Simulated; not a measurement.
**Sensitivity of the gradients in LiF with Be replacing Li to the input**

Cell: a supercell of LiF (rock salt type, Fm-3m) built from an entry of the Crystallography Open Database (COD), with the ions relaxed around the defect (PBE).

Space group Imm2 (No. 44); a = 8.5447, b = 12.0840, c = 8.5447 Å.

```csv
site,Wyckoff,site symmetry,x,y,z
Be,2a,mm2,0.0000,0.0000,0.0466
Li2,2a,mm2,0.0000,0.0000,0.3549
Li3,2a,mm2,0.0000,0.0000,0.6924
Li4,8e,1,0.1690,0.8244,0.1698
Li5,8e,1,0.1668,0.8339,0.5017
Li6,8e,1,0.1652,0.8408,0.8363
Li13,4d,m..,0.0000,0.6655,0.3322
Li14,4d,m..,0.0000,0.6677,0.6660
Li15,4d,m..,0.0000,0.6669,0.9979
Li16,4c,.m.,0.1640,0.5000,0.4871
Li17,4c,.m.,0.1628,0.5000,0.8342
Li18,4c,.m.,0.1610,0.5000,0.1572
F28,4d,m..,0.0000,0.8325,0.3373
F29,4d,m..,0.0000,0.8342,0.6690
F30,4d,m..,0.0000,0.8261,0.0120
F31,8e,1,0.1670,0.6660,0.5011
F32,8e,1,0.1675,0.6655,0.8307
F33,8e,1,0.1653,0.6668,0.1638
F34,4c,.m.,0.3533,0.5000,0.6608
F35,4c,.m.,0.3299,0.5000,0.9929
F36,4c,.m.,0.3061,0.5000,0.3113
F40,2b,mm2,0.0000,0.5000,0.6647
F41,2b,mm2,0.0000,0.5000,0.9952
F42,2b,mm2,0.0000,0.5000,0.3306
```

One atom of each set is listed; the run and its k-mesh use a cell of 54 atoms with edges of 8.54, 8.54, 8.54 Å.

Reference run. Level of theory: DFT, PBE, plane waves and PAW, scalar-relativistic, collinear spin, 420 eV cutoff, Γ-centred 3×3×3 k-points, Fermi–Dirac smearing 0.01 eV. Start moments as typed (μB): 1 on each Be, none on the rest.

Q: The input is changed as follows: `scf.initial_density.chi_scale`: not typed → 0.3; `magnetization`: {spin_polarized: true} → not typed. What happens to V_zz (10²¹ V/m²) and η?

A: 

| site | V_zz reference | η reference | V_zz changed | η changed |
| --- | --- | --- | --- | --- |
| Be | -0.83 | 0.95 | 0.73 | 0.81 |
| F28 | -0.39 | 0.51 | -0.39 | 0.53 |
| F29 | 0.42 | 0.18 | 0.45 | 0.19 |
| F30 | 1.77 | 0.50 | 1.91 | 0.25 |
| F31 | -0.18 | 0.64 | -0.18 | 0.72 |
| F32 | -0.29 | 0.38 | -0.30 | 0.42 |
| F33 | -1.06 | 0.22 | -1.01 | 0.23 |
| F34 | 5.05 | 0.18 | 5.14 | 0.15 |
| F35 | -0.53 | 0.36 | -0.51 | 0.39 |
| F36 | -2.50 | 0.02 | -1.79 | 0.03 |
| F40 | 0.61 | 0.79 | 0.61 | 0.81 |
| F42 | -1.62 | 0.10 | -1.56 | 0.11 |

The largest change of V_zz along a kept axis is on F36, from -2.50 to -1.79. In per cent, |V_zz| changes by -28 to +2 on F (all sites that start above 2). Where |V_zz| stays above 0.1 and the axes keep their order, η moves most on F30, from 0.50 to 0.25. On Be the largest principal value lies along another axis in the second run, so the two V_zz can't be compared directly. The table leaves out 12 of the 24 sites, with |V_zz| up to 0.11; their tensors move by 0.01 at most along any direction. The statements above cover all sites. The gap closes in the changed run, so its gradients also hang on the k-mesh and the smearing. The absolute magnetisation of the cell goes from 1.0 to 0.0 μB. In the changed run spin polarisation is off in a crystal that carries moments, so its values aren't converged ones.

On the reference run: The defect repeats with the cell of 54 atoms, so it feels its images: sites between two images don't show the values beside a lone defect, and zeros or small values of η there can come from the images' arrangement. The centre was started off its lattice site, so that it could distort. With these PAW files V_zz is typically within 2 to 3 % of all-electron values, but misses above 10 % occur on Li. The run lost most of its start moments on Be; a state with other moments may lie lower.

Cost: of two timed runs behind this (inputs of 54 atoms), the shorter took 36 s of wall time and the longer 4.6 min, on 4 threads of Intel Xeon Platinum 8259CL (Skylake/Cascade Lake). Launch command: `dft run input.yaml --threads 4 --pin off --max-ram 8192MiB --backend cpu --events-out ev --progress --plain --runs-dir out`. The hosts were shared with other jobs. The program was a development build.
